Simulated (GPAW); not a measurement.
Input of a GPAW 26.7.0 run:

Contents of run.py:

```python
from ase import Atoms
from ase.calculators.mixing import SumCalculator
from ase.filters import FrechetCellFilter
from ase.io import write
from ase.optimize import BFGS
from dftd3.ase import DFTD3
from gpaw import GPAW, PW, setup_paths

setup_paths.insert(0, '.')

atoms = Atoms(['Ru', 'Nb'],
              cell=[[3.0, 0.0, 0.0],
                    [0.0, 3.0, 0.0],
                    [0.0, 0.0, 3.38]],
              scaled_positions=[[0.5, 0.5, 0.5],
                                [0.0, 0.0, 0.0]],
              pbc=True)

calc = GPAW(mode=PW(600),
            xc='PBEsol',
            kpts={'size': (8, 8, 7), 'gamma': True},
            occupations={'name': 'fermi-dirac', 'width': 0.05},
            nbands=28,
            convergence={'density': 1e-05, 'forces': 0.0001},
            maxiter=150,
            txt='gpaw.txt')
atoms.calc = SumCalculator([calc, DFTD3(method='pbesol', damping='d3bj')])
opt = BFGS(FrechetCellFilter(atoms), trajectory='relax.traj', logfile='-')
done = opt.run(fmax=0.02, steps=60)
calc.write('gs.gpw')
write('result.traj', atoms)
print('Converged:', done)
print('Cell:', atoms.cell.cellpar().round(4))
print('Volume:', round(atoms.get_volume(), 4))
print(atoms.get_scaled_positions().round(5))
```

Potentials or basis: PAW data sets generated in the run's folder for this functional, pw.

The run is started by

```sh
$ gpaw-setup -f PBEsol Nb Ru
$ OMP_NUM_THREADS=1 python run.py
```

Problem. What does it give for the relaxed cell?

Solution. a = 2.980 Å, b = 2.980 Å, c = 3.373 Å, α = 90.00°, β = 90.00°, γ = 90.00°.

Problem. What does it give for the band gap on the k mesh?

Solution. None (metal or under the smearing width).

Problem. What does it give for the relaxed volume?

Solution. 14.98 Å³/atom.

The path:
```csv
step,energy change (eV),largest force (eV/Å),pressure (GPa),volume (Å³)
1,0.0000,0.0000,-4.04,30.42
2,-0.0046,0.0000,-1.93,30.17
3,-0.0060,0.0000,0.07,29.95
4,-0.0060,0.0000,0.05,29.95
5,-0.0061,0.0000,0.00,29.95
```

Caveat: the real-space grid changes only in steps as the cell moves; pairwise dispersion overbinds metals, which lowers pressure and volume.

Time and hardware: the PBEsol+D3(BJ) cell relaxation behind this (2 atoms in its input) took 2 min (wall time) on one thread of Arm Neoverse V2. The host was shared, so the time is rough.
